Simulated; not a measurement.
Here is a calculation.

The input input.yaml:

```yaml
crystal:
  lattice:
    - [2.34185, -1.7113, 0.0]
    - [2.34185, 1.7113, 0.0]
    - [-0.8500274268, 0.0, 5.0578693947]
  atoms:
    - { symbol: Cu, position: [0.5, 0.0, 0.5] }
    - { symbol: Cu, position: [0.0, 0.5, 0.0] }
    - { symbol: O, position: [0.4184, 0.5816, 0.75] }
    - { symbol: O, position: [0.5816, 0.4184, 0.25] }
hamiltonian:
  xc: pbesol
  pseudopotentials: { kind: paw }
kpoints:
  mp_grid: { grid: [10, 10, 5] }
scf:
  occupations: { method: fermi_dirac, width: 0.05 }
output:
  forces: true
  stress: true
  eigenvalues: true
  write_density: true
  write_potential: true
  elf: true
  volumetric_format: npy
relax:
  f_tol: 0.01
  max_steps: 40
  cell: { stress_tol: 0.05 }
```

Potentials or basis: built-in PAW.

Run with:

```bash
$ dft run input.yaml --threads 2 --pin off --max-ram 5632MiB --backend cpu --events-out ev --progress --plain --runs-dir out
```

(1) Estimate the band gap on the k mesh.

(2) What does it give for the space group after relaxing (to 0.05 Å)?

(3) Predict the relaxed volume.

(4) Predict the relaxed cell.

Answers

(1) none (metal or under the smearing width).

(2) P4_2/mmc (No. 131).

(3) 10.67 Å³/atom.

(4) a = 2.895 Å, b = 2.895 Å, c = 5.090 Å, α = 90.02°, β = 90.02°, γ = 89.78°.

Caveat: the pressure holds a Pulay correction of +0.7 GPa for the finite cutoff; the run has no spin polarisation; semilocal functionals often make such compounds metallic where correlation or magnetic order opens a gap, which also shifts bond lengths; the PAW data sets come from PBE, with cores solved anew for the run's functional, which leaves a small shift of forces and pressure.

The PBEsol cell relaxation behind this (4 atoms in its input) took 2.1 min on 2 threads of Arm Neoverse V2, with a peak memory of 0.43 GiB. The host was shared, and the program was a development build.
